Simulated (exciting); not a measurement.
# AlCu (P-1) in exciting: settings compared

One crystal, AlCu, is run at these levels: LDA, AM05+D2; tasks: single point.

Program: exciting sodium. These are calculated values, not measurements. Logs are shortened: lines on timing, memory, paths and dates and some standing lists are left out, and cuts for length are marked.

## Step 1: The cell of the first run

The typed cell holds 2 atoms: a = 2.940 Å, b = 3.000 Å, c = 3.056 Å, α = 89.16°, β = 90.36°, γ = 88.14°.

The cell comes from a database or a generator and needn't be the stable form of this composition.

## Step 2: Single point, LDA (cell strained at random at fixed volume)

input.xml reads:

```xml
<input>
  <title>AlCu</title>
  <structure speciespath="./" tshift="false" cartesian="true">
    <crystal scale="5.5554103993">
      <basevect>0.999860337098 0.016384807139 -0.003293084992</basevect>
      <basevect>0.016384807139 1.020422644163 0.007593042372</basevect>
      <basevect>-0.003293084992 0.007593042372 1.039329054344</basevect>
    </crystal>
    <species speciesfile="Cu.xml" rmt="2">
      <atom coord="2.813682201959 2.901036681796 2.898893732370"/>
    </species>
    <species speciesfile="Al.xml" rmt="2">
      <atom coord="0.000000000000 0.000000000000 0.000000000000"/>
    </species>
  </structure>
  <groundstate do="fromscratch" ngridk="6 6 6" rgkmax="9" gmaxvr="14" lmaxapw="10" lmaxmat="10" lmaxvr="8" xctype="LDA_PW" stype="Fermi Dirac" swidth="0.00036749" nempty="14" ValenceRelativity="iora*" epsengy="1e-05" epspot="1e-05" maxscl="60" tforce="true" outputlevel="normal"/>
  <properties>
    <chargedensityplot>
      <plot3d>
        <box grid="15 16 16">
          <origin coord="0 0 0"/>
          <point coord="1 0 0"/>
          <point coord="0 1 0"/>
          <point coord="0 0 1"/>
        </box>
      </plot3d>
    </chargedensityplot>
    <elfplot>
      <plot3d>
        <box grid="15 16 16">
          <origin coord="0 0 0"/>
          <point coord="1 0 0"/>
          <point coord="0 1 0"/>
          <point coord="0 0 1"/>
        </box>
      </plot3d>
    </elfplot>
    <exccplot>
      <plot3d>
        <box grid="15 16 16">
          <origin coord="0 0 0"/>
          <point coord="1 0 0"/>
          <point coord="0 1 0"/>
          <point coord="0 0 1"/>
        </box>
      </plot3d>
    </exccplot>
  </properties>
</input>
```

Potentials or basis: all-electron LAPW+lo, shipped species files, valence relativity iora*.

Started as:

```sh
$ OMP_NUM_THREADS=1 exciting_smp
```

INFO.OUT:

```text
================================================================================
EXCITING SODIUM started
[... 10 lines left out ...]

 Lattice vectors (cartesian) :
      5.5546345146      0.0910243280     -0.0182944386
      0.0910243280      5.6688665691      0.0421824666
     -0.0182944386      0.0421824666      5.7738994368

 Reciprocal lattice vectors (cartesian) :
      1.1314713053     -0.0181955682      0.0037179668
     -0.0181955682      1.1087199848     -0.0081576449
      0.0037179668     -0.0081576449      1.0882762167

 Unit cell volume                           :     181.7515672175
 Brillouin zone volume                      :       1.3647762011

 Species :    1 (Cu)
     parameters loaded from                 :    Cu.xml
     name                                   :    copper
     nuclear charge                         :     -29.00000000
     electronic charge                      :      29.00000000
     atomic mass                            :  115837.27170000
     muffin-tin radius                      :       2.00000000
     # of radial points in muffin-tin       :     350

     atomic positions (cartesian) :
       1 :   2.81368220  2.90103668  2.89889373

 Species :    2 (Al)
     parameters loaded from                 :    Al.xml
     name                                   :    aluminium
     nuclear charge                         :     -13.00000000
     electronic charge                      :      13.00000000
     atomic mass                            :   49184.33493000
     muffin-tin radius                      :       2.00000000
     # of radial points in muffin-tin       :     300

     atomic positions (cartesian) :
       1 :   0.00000000  0.00000000  0.00000000

 Total number of atoms per unit cell        :       2

 Spin treatment                             :    spin-unpolarised

 Number of Bravais lattice symmetries       :       2
 Number of crystal symmetries               :       2

 k-point grid                               :       6    6    6
 Total number of k-points                   :     112
 k-point set is reduced with crystal symmetries

 R^MT_min * |G+k|_max (rgkmax)              :       9.00000000
 Species with R^MT_min                      :       1 (Cu)
 Maximum |G+k| for APW functions            :       4.50000000
 Maximum |G| for potential and density      :      14.00000000

 G-vector grid sizes                        :      25    27    27
 Total number of G-vectors                  :    8427

 Maximum angular momentum used for
     APW functions                          :      10
     computing H and O matrix elements      :      10
     potential and density                  :       8
     inner part of muffin-tin               :       2

 Total nuclear charge                       :     -42.00000000
 Total electronic charge                    :      42.00000000
 Total core charge                          :      16.00000000
 Total valence charge                       :      26.00000000

 Number of empty states                     :      14
 Total number of valence states             :      28

 Maximum Hamiltonian size                   :     309
 Maximum number of plane-waves              :     290
 Total number of local-orbitals             :      19

 Exchange-correlation type                  :       3
     Perdew-Wang, Phys. Rev. B 45, 13244 (1992)

 Smearing scheme                            :    Fermi-Dirac
 Smearing width                             :       0.00036749

 Using multisecant Broyden potential mixing
[... 16 lines left out ...]
+ SCF iteration number :    1                                                  +
++++++++++++++++++++++++++++++++++++++++++++++++++++++++++++++++++++++++++++++++
 Total energy                               :     -1869.24099618
 _______________________________________________________________
 Fermi energy                               :         0.36294436
 Kinetic energy                             :      1933.96511773
 Coulomb energy                             :     -3721.64936817
 Exchange energy                            :       -78.03302150
 Correlation energy                         :        -3.52372424
[... 415 lines left out ...]
 RMS change in effective potential (target) :  0.101205E-08  ( 0.100000E-04)
 Absolute change in total energy   (target) :  0.561427E-06  ( 0.100000E-04)
 Charge distance                   (target) :  0.138640E-08  ( 0.100000E-04)
 Abs. change in max-nonIBS-force   (target) :   0.00000      ( 0.500000E-04)

++++++++++++++++++++++++++++++++++++++++++++++++++++++++++++++++++++++++++++++++
| Convergency criteria checked for the last 2 iterations                       +
| Convergence targets achieved. Performing final SCF iteration                 +
++++++++++++++++++++++++++++++++++++++++++++++++++++++++++++++++++++++++++++++++
 Total energy                               :     -1894.41308913
 _______________________________________________________________
 Fermi energy                               :         0.31614586
 Kinetic energy                             :      1922.05130054
 Coulomb energy                             :     -3733.72395215
 Exchange energy                            :       -79.18356130
 Correlation energy                         :        -3.55687623

 DOS at Fermi energy (states/Ha/cell)       :        43.50767504

 Electron charges :
     core                                   :        16.00000000
     core leakage                           :         0.00291542
     valence                                :        26.00000000
     interstitial                           :         3.72400321
     charge in muffin-tin spheres :
                  atom     1    Cu          :        27.39322753
                  atom     2    Al          :        10.88276927
     total charge in muffin-tins            :        38.27599679
     total charge                           :        42.00000000

++++++++++++++++++++++++++++++++++++++++++++++++++++++++++++++++++++++++++++++++
+ Self-consistent loop stopped                                                 +
++++++++++++++++++++++++++++++++++++++++++++++++++++++++++++++++++++++++++++++++
 STATE.OUT is written

--------------------------------------------------------------------------------
- Writing atomic positions and forces                                          -
--------------------------------------------------------------------------------

 Atomic positions (cartesian) :
 atom     1  Cu  :     2.81368220    2.90103668    2.89889373
 atom     2  Al  :     0.00000000    0.00000000    0.00000000

 Total atomic forces including IBS (cartesian) :
 atom     1  Cu  :     0.00000000    0.00000000    0.00000000
 atom     2  Al  :     0.00000000    0.00000000    0.00000000

 Atomic force components including IBS (cartesian) :
 atom     1  Cu  :     0.00000000    0.00000000    0.00000000   HF force
                 :     0.00000000    0.00000000    0.00000000   core correction
                 :     0.00000000    0.00000000    0.00000000   IBS correction
 atom     2  Al  :     0.00000000    0.00000000    0.00000000   HF force
                 :     0.00000000    0.00000000    0.00000000   core correction
                 :     0.00000000    0.00000000    0.00000000   IBS correction

********************************************************************************
[... 7 lines left out ...]
| EXCITING SODIUM stopped                                                      =
================================================================================
```

It took 1.9 min on 1 thread of Intel Xeon 6975P-C (Granite Rapids), shared host; peak memory 0.13 GiB.

What came out:

- Free energy: -51549.6068 eV
- Band gap on the k mesh: none (metal or under the smearing width)
- All electrons inside the program's atomic spheres: Cu 27.39; Al 10.88 (radii Cu 2.0, Al 2.0 bohr)

Levels at points of the mesh, in eV from the Fermi level:
```tsv
k point	band 11	band 12	band 13	band 14	band 15	band 16
(0.00, 0.00, 0.00)	-3.87	-3.85	3.15	3.74	4.45	6.22
(0.50, 0.00, 0.00)	-4.32	-3.86	-3.03	7.16	7.51	8.10
(0.00, 0.50, 0.00)	-4.26	-3.84	-3.15	7.09	7.48	7.91
(0.50, 0.50, 0.00)	-3.77	-3.47	-3.36	-0.80	0.10	9.50
(0.00, 0.00, 0.50)	-4.24	-3.81	-3.26	7.24	7.90	8.24
(0.50, 0.00, 0.50)	-3.76	-3.60	-3.51	-0.88	-0.15	9.83
(0.00, 0.50, 0.50)	-3.89	-3.71	-3.54	-1.08	-0.31	10.30
(0.50, 0.50, 0.50)	-3.45	0.55	0.67	0.94	1.81	1.93
```

## Step 3: Single point, AM05+D2 (volume scaled by 1.25)

run_exciting.py reads:

```python
import subprocess
import xml.etree.ElementTree as ET
from ase.io import read
from ase.units import Bohr

atoms = read("AlCu.cif")
import spglib
from ase import Atoms
cell, positions, numbers = spglib.find_primitive((atoms.cell[:], atoms.get_scaled_positions(), atoms.numbers), symprec=1e-5)
atoms = Atoms(numbers, cell=cell, scaled_positions=positions, pbc=True)
rmt = {'Cu': 2.0, 'Al': 2.0}  # bohr
tasks = """
<groundstate do="fromscratch" ngridk="9 9 9" rgkmax="9" gmaxvr="14" lmaxapw="10" lmaxmat="10" lmaxvr="8" stype="Fermi Dirac" swidth="0.00367493" nempty="14" ValenceRelativity="iora*" epsengy="1e-05" epspot="1e-05" maxscl="60" tforce="true" outputlevel="normal" vdWcorrection="DFTD2">
  <libxc exchange="XC_GGA_X_AM05" correlation="XC_GGA_C_AM05"/>
</groundstate>
<properties>
  <DFTD2/>
</properties>
"""

root = ET.Element("input")
ET.SubElement(root, "title").text = "AlCu"
structure = ET.SubElement(root, "structure", speciespath="./", tshift="false")
crystal = ET.SubElement(structure, "crystal", scale="1.0")
for vector in atoms.cell / Bohr:
    ET.SubElement(crystal, "basevect").text = " ".join(f"{x:.12f}" for x in vector)
symbols = atoms.get_chemical_symbols()
for element in dict.fromkeys(symbols):
    species = ET.SubElement(structure, "species", speciesfile=element + ".xml", rmt=str(rmt[element]))
    for symbol, position in zip(symbols, atoms.get_scaled_positions(wrap=False)):
        if symbol == element:
            ET.SubElement(species, "atom", coord=" ".join(f"{x:.12f}" for x in position))
root.extend(ET.fromstring("<tasks>" + tasks + "</tasks>"))
ET.indent(root)
ET.ElementTree(root).write("input.xml")
subprocess.run(["exciting_smp"], check=True)
```

AlCu.cif reads:

```cif
data_AlCu
_cell_length_a 3.22896869
_cell_length_b 3.22896869
_cell_length_c 3.22896869
_cell_angle_alpha 90.00000000
_cell_angle_beta 90.00000000
_cell_angle_gamma 90.00000000
_space_group_name_H-M_alt 'Pm-3m'
_space_group_name_Hall '-P 4 2 3'
_space_group_IT_number 221
loop_
_space_group_symop_operation_xyz
'x,y,z'
'-x,-y,-z'
'-y,x,z'
'y,-x,-z'
'-x,-y,z'
'x,y,-z'
'y,-x,z'
'-y,x,-z'
'x,-y,-z'
'-x,y,z'
'-y,-x,-z'
'y,x,z'
'-x,y,-z'
'x,-y,z'
'y,x,-z'
'-y,-x,z'
'z,x,y'
'-z,-x,-y'
'z,-y,x'
'-z,y,-x'
'z,-x,-y'
'-z,x,y'
'z,y,-x'
'-z,-y,x'
'-z,x,-y'
'z,-x,y'
'-z,-y,-x'
'z,y,x'
'-z,-x,y'
'z,x,-y'
'-z,y,x'
'z,-y,-x'
'y,z,x'
'-y,-z,-x'
'x,z,-y'
'-x,-z,y'
'-y,z,-x'
'y,-z,x'
'-x,z,y'
'x,-z,-y'
'-y,-z,x'
'y,z,-x'
'-x,-z,-y'
'x,z,y'
'y,-z,-x'
'-y,z,x'
'x,-z,y'
'-x,z,-y'
loop_
_atom_site_label
_atom_site_type_symbol
_atom_site_symmetry_multiplicity
_atom_site_Wyckoff_symbol
_atom_site_fract_x
_atom_site_fract_y
_atom_site_fract_z
_atom_site_occupancy
Cu1 Cu 1 b 0.5000000000 0.5000000000 0.5000000000 1
Al1 Al 1 a 0.0000000000 0.0000000000 0.0000000000 1
```

Potentials or basis: all-electron LAPW+lo, shipped species files, valence relativity iora*.

Started as:

```sh
$ OMP_NUM_THREADS=1 python run_exciting.py
```

Run time: 61 s. Hardware: 1 thread of Intel Xeon 6975P-C (Granite Rapids), shared host; peak memory 0.13 GiB.

Results (log left out):

| Item | Value |
| --- | --- |
| Free energy | -51556.0390 eV |
| Band gap on the k mesh | none (metal or under the smearing width) |
| All electrons inside the program's atomic spheres | Cu 27.28; Al 10.76 (radii Cu 2.0, Al 2.0 bohr) |
| Dispersion energy per atom | -0.324 eV |
| Density of states at the Fermi level | 0.82 states/eV per cell |

Levels at points of the mesh, in eV from the Fermi level:
| k point | band 9 | band 10 | band 11 | band 12 | band 13 | band 14 | band 15 | band 16 | band 17 | band 18 |
| --- | --- | --- | --- | --- | --- | --- | --- | --- | --- | --- |
| (0.00, 0.00, 0.00) | -3.69 | -3.00 | -3.00 | -3.00 | 3.50 | 3.50 | 3.50 | 6.13 | 6.13 | 7.34 |

Caveat: the log's total energy holds no entropy term; the free energy is that total less TS from the occupations.
